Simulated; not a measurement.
Runs of the program on RbH. The structure is cubic, space group Fm-3m (No. 225). The conventional cell has a = 6.037 Å, b = 6.037 Å, c = 6.037 Å, α = 90.00°, β = 90.00°, γ = 90.00°. Rb (site symmetry m-3m) is surrounded by 6 H at 3.02 Å. Around H (site symmetry m-3m) lie 6 Rb at 3.02 Å.

```tsv
task	level	potentials or basis	k mesh	cutoff (eV)	smearing	basis error allowed	gap on the mesh (eV)	pressure (GPa)
phonons	PBE	all-electron LAPW, scalar-relativistic	8 × 8 × 8	114	fermi-dirac 0.05 eV	0.001 eV/atom	2.92	-
single point	PBE	all-electron LAPW, scalar-relativistic	5 × 5 × 5	109	fermi-dirac 0.03 eV	0.001 eV/atom	3.43	0.1
single point	PBE0	all-electron PAW datasets made for the crystal	6 × 6 × 6	220	fermi-dirac 0.05 eV	-	4.63	-0.1
single point	HSE06	all-electron PAW datasets made for the crystal	6 × 6 × 6	220	fermi-dirac 0.05 eV	-	(a)	-0.1
dielectric tensor	PBE	all-electron PAW datasets made for the crystal	8 × 8 × 8	220	fixed	-	2.92	-
single point	PBE	all-electron PAW datasets made for the crystal	6 × 6 × 6	200	fermi-dirac 0.05 eV	-	2.92	0.1
```

Alike in all rows: no spin polarisation; cell as given.

**Question.** Estimate the missing entries.

**Answer.** (a) 3.91.

Caveats: an odd mesh through Γ misses points on the zone boundary, where band edges often lie (some runs).

A k mesh can miss the band edges, and the runs leave out spin-orbit coupling on Rb.

The runs don't all hold the same shells in valence.

Cost: 6 timed runs behind this needed 1.5 to 41 s of wall time each (median 17 s), on one thread of AMD EPYC 7R43 (Zen 3). Among them: PBE single point (2 runs, 2 atoms), 1.5 to 2.5 s each; PBE phonon run, 16 s; HSE06 single point (2 atoms), 37 s; PBE0 single point (2 atoms), 41 s. Each time covers all that its run computed. The hosts were shared, so the times are rough. The program was a development build.
